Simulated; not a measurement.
The cell is Li4HN (from a published structure, hydrogen sites as listed); cell and atoms were relaxed with r2SCAN. The symmetry is I4_1/a (No. 88, tetragonal); a = 4.832 Å, c = 9.832 Å in the conventional setting, 9.56 Å³ an atom. Li is surrounded by 1 H at 1.93 Å and 2 N at 2.01–2.06 Å; H is surrounded by 4 Li at 1.93 Å; N is surrounded by 8 Li at 2.01–2.06 Å.

```xyz
12
Lattice="-2.4160 2.4160 4.9161 2.4160 -2.4160 4.9161 2.4160 2.4160 -4.9161" Properties=species:S:1:pos:R:3 pbc="T T T"
Li    0.9297    1.4207    4.0058
Li    0.9952    0.9297    1.5478
Li    1.4863    0.9952   -0.9102
Li    1.4207    1.4863    6.4639
Li    1.4863   -1.4207    3.3683
Li    1.4207   -0.9297    5.8263
Li    0.9297    3.8367   -1.5478
Li    0.9952    3.3456    0.9102
H     2.4160    0.0000    2.4580
H     0.0000    0.0000    4.9161
N     0.0000    2.4160    2.4580
N     0.0000    0.0000    0.0000
```

3 runs of the program on this cell differ in the functional (and in the settings that go with it). Levels are in eV from each run's valence top; v1 is the last filled band, c1 the first empty one.

Run A, mean stress 0.0 GPa (compression positive):
```
point     v5     v3     v1    c1    c2    c3
    Γ  -0.92  -0.81  -0.38  2.47  4.83  5.06
    X  -1.85  -1.03  -0.16  4.05  4.05  5.20
    P  -1.62  -1.36  -0.05  4.03  4.03  5.37
    N  -0.84  -0.57  -0.24  2.81  3.41  4.66
    M  -0.90  -0.64  -0.36  4.65  4.65  5.03
    S  -1.05  -0.58  -0.16  3.11  3.15  5.10
```

Run B, mean stress -1.0 GPa (compression positive):
```
point     v5     v3     v1    c1    c2    c3
    Γ  -1.00  -0.88  -0.40  4.01  6.49  6.77
    X  -2.04  -1.09  -0.19  5.74  5.74  6.97
    P  -1.78  -1.46  -0.06  5.72  5.72  7.16
    N  -0.92  -0.63  -0.22  4.37  5.02  6.35
    M  -0.99  -0.72  -0.37  6.30  6.30  6.74
    S  -1.17  -0.60  -0.16  4.71  4.75  6.80
```

Run C, mean stress -0.6 GPa (compression positive):
```
point     v5     v3     v1    c1    c2    c3
    Γ  -0.99  -0.91  -0.40  3.71  6.14  6.44
    X  -2.04  -1.09  -0.19  5.43  5.43  6.63
    P  -1.77  -1.48  -0.06  5.41  5.41  6.81
    N  -0.92  -0.63  -0.24  4.09  4.72  6.01
    M  -0.98  -0.71  -0.37  5.94  5.94  6.44
    S  -1.16  -0.60  -0.15  4.41  4.45  6.47
```

Question: Match the runs to r2SCAN, PBE0, r2SCAN0.

Answer: A is r2SCAN, B is r2SCAN0, C is PBE0. In order of the gap: r2SCAN 2.47, PBE0 3.71, r2SCAN0 4.01 eV. The stress vanishes for r2SCAN, which relaxed the cell.

No spin polarisation; the structure comes from an open crystallographic database, the properties from the calculation.

The stress of a hybrid is loosely converged in these runs.

The meshes of the hybrids are coarse, so their gaps aren't converged to the digits shown.

Wall-clock times with 12 atoms in the input: r2SCAN single point, 8.6 s; PBE band structure, 9.2 s; PBE relaxation, 15 s; r2SCAN relaxation, 21 s; r2SCAN0 single point, 2.3 min; PBE0 single point, 2.5 min. They ran on 4 threads of Intel Xeon Platinum 8259CL (Skylake/Cascade Lake). Launch command: `dft run input.yaml --threads 4 --pin off --max-ram 7372MiB --backend cpu --events-out ev --progress --plain --runs-dir out`. The times give a sense of scale, and aren't a controlled comparison. The hosts were shared, and the program was a development build.
